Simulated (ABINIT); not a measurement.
The system is InTe.

```
Te In
1.0
     0.00000    3.08000    3.08000
     3.08000    0.00000    3.08000
     3.08000    3.08000    0.00000
Te In
1 1
Direct
  0.50000 0.50000 0.50000
  0.00000 0.00000 0.00000
```

Base run:

| Item | Value |
| --- | --- |
| Program | ABINIT 10.8.3 (patched build) |
| Functional | rPW86PBE |
| Potentials or basis | JTH PAW PBE v2.0 |
| Cutoff | 599 eV |
| k mesh | 8 × 8 × 8 |
| Occupations | fermi-dirac, width 0.05 eV |
| Spin | spin-orbit coupling, no magnetisation |

Its results: band gap on the k mesh none (metal or under the smearing width); pressure 6.5 GPa.

**Question.** The run is repeated on the same cell with these changes: functional from rPW86PBE to AM05. What comes out?

**Answer.** Band gap on the k mesh none (metal or under the smearing width); pressure 0.5 GPa.

Caveats: the PAW data sets were made with another functional, which shifts forces and pressure a little.

Wall times with 2 atoms in the input: AM05 band structure with spin-orbit coupling, 6.7 min; rPW86PBE band structure with spin-orbit coupling, 7.5 min. They ran on one thread of Arm Neoverse V1. Each time covers all that its run computed. The hosts were shared with other jobs.
